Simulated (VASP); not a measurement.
The system is Te2Pd (Merenskyite).

```
Te Pd
1.0
     4.03650    0.00000    0.00000
    -2.01825    3.49571    0.00000
     0.00000    0.00000    5.12620
Te Pd
2 1
Direct
  0.33333 0.66667 0.25000
  0.66667 0.33333 0.75000
  0.00000 0.00000 0.00000
```

- Program: VASP 6.6.1
- Task: relaxation of cell and atoms
- Functional: PBE
- Dispersion: D3(BJ)
- Potentials or basis: VASP PAW PBE potentials, release 64 (Te, Pd)
- Cutoff: 600 eV
- k mesh: 6 × 6 × 4
- Occupations: gaussian, width 0.1 eV
- Spin: no spin polarisation

At the start: pressure 3.0 GPa; volume 24.11 Å³/atom.

Task: How do energy, volume and symmetry change on relaxing?

Result: Over 7 steps the energy falls by 31.5 meV/atom and the volume is 23.93 Å³/atom (-0.8 %); space group P-3m1 (No. 164, to 0.05 Å).

Step by step:
```csv
step,energy change (eV),largest force (eV/Å),pressure (GPa),volume (Å³)
1,0.0000,0.9849,3.03,72.33
2,-0.0154,0.0003,-4.27,77.21
3,-0.0482,0.4079,-1.31,74.91
4,-0.0738,0.2738,-0.85,73.77
5,-0.0937,0.0496,0.36,71.54
6,-0.0938,0.0553,-0.54,72.03
7,-0.0944,0.0040,-0.12,71.79
```

Final structure:
```yaml
crystal:
  lattice:
    - [4.04005, 0.00000, 0.00000]
    - [-2.02003, 3.49879, 0.00000]
    - [0.00000, 0.00000, 5.07853]
  atoms:
    - { symbol: Te, position: [0.33333, 0.66667, 0.27098] }
    - { symbol: Te, position: [0.66667, 0.33333, 0.72902] }
    - { symbol: Pd, position: [0.00000, 0.00000, 0.00000] }
```

Caveat: pairwise dispersion overbinds metals, which lowers pressure and volume.

Timing: the PBE+D3(BJ) cell relaxation behind this (3 atoms in its input) took 2 min of wall time on one MPI rank of Intel Xeon Platinum 8488C (Sapphire Rapids). Launch command: `mpirun -np 1 vasp_std > vasp.out`. The host was shared with other jobs, which can slow a run.
